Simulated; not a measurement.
## CaCN2: frozen-core PAW against all-electron methods

```xyz
4
Lattice="1.8465 1.0661 4.9388 -1.8465 1.0661 4.9388 0.0000 -2.1322 4.9388" Properties=species:S:1:pos:R:3 pbc="T T T"
Ca    0.0000    0.0000    0.0000
C     0.0000    0.0000    7.4082
N     0.0000    0.0000    6.1780
N     0.0000    0.0000    8.6383
```

Atoms are numbered in the order listed.

The conventional cell has a = 3.693 Å, b = 3.693 Å, c = 14.816 Å, α = 90.00°, β = 90.00°, γ = 120.00°. Ca (atom 1) is surrounded by 6 N at 2.47 Å. C (atom 2) is surrounded by 2 N at 1.23 Å. N (atom 3) is surrounded by 1 C at 1.23 Å.

The cell is the one relaxed in the Materials Project (mp-4124), not relaxed further here; entries there can be hypothetical.

Methods: DFT, r2SCAN, PAW with the program's default frozen-core files, scalar-relativistic; DFT, r2SCAN, all-electron PAW with datasets made for the crystal, scalar-relativistic; DFT, r2SCAN, all-electron LAPW, scalar-relativistic.

For PAW: a Γ-centred 9×9×9 k mesh, Fermi–Dirac smearing of 0.02 eV, cutoff 500 eV, no spin polarisation; the PAW files were made with PBE, and the program remakes their frozen cores for this functional. The crystal-made all-electron datasets (AE datasets) take a cutoff of 820 eV at this cell. LAPW targets a basis error of 1 meV/atom. The runs share mesh, smearing and spin set-up. Plane-wave (PAW) pressures include the program's estimate of the Pulay term.

Stress and pressure are positive in compression.

Levels count from the top of the valence band.

```json
{"quantity": "pressure (GPa)", "PAW": "-0.86", "AE datasets": "-0.96", "LAPW": "-0.97"}
{"quantity": "stress xx (GPa)", "PAW": "-0.41", "AE datasets": "-0.39", "LAPW": "-0.40"}
{"quantity": "stress zz (GPa)", "PAW": "?", "AE datasets": "-2.11", "LAPW": "-2.11"}
{"quantity": "force on N3, z (eV/Å)", "PAW": "?", "AE datasets": "0.239", "LAPW": "0.239"}
{"quantity": "band gap (eV)", "PAW": "3.971", "AE datasets": "3.982", "LAPW": "3.982"}
{"quantity": "highest filled level at T (eV)", "PAW": "0.000", "AE datasets": "0.000", "LAPW": "0.000"}
{"quantity": "lowest empty level at T (eV)", "PAW": "4.831", "AE datasets": "4.841", "LAPW": "4.840"}
{"quantity": "highest filled level at F (eV)", "PAW": "-0.780", "AE datasets": "-0.779", "LAPW": "-0.779"}
{"quantity": "lowest empty level at F (eV)", "PAW": "5.016", "AE datasets": "5.018", "LAPW": "5.018"}
{"quantity": "highest filled level at S0 (eV)", "PAW": "-0.843", "AE datasets": "-0.843", "LAPW": "-0.843"}
{"quantity": "lowest empty level at S0 (eV)", "PAW": "5.637", "AE datasets": "5.638", "LAPW": "5.638"}
```

(1) Give the missing entry: row "stress zz (GPa)", column "PAW".

(2) Give the missing entry: row "force on N3, z (eV/Å)", column "PAW".

## Answers

(1) -1.76.

(2) 0.191.

Time and hardware: 3 timed runs behind this (inputs of 4 atoms) needed 53 s to 2.9 min of wall time each, on one thread (processor not recorded). The program was a development build.
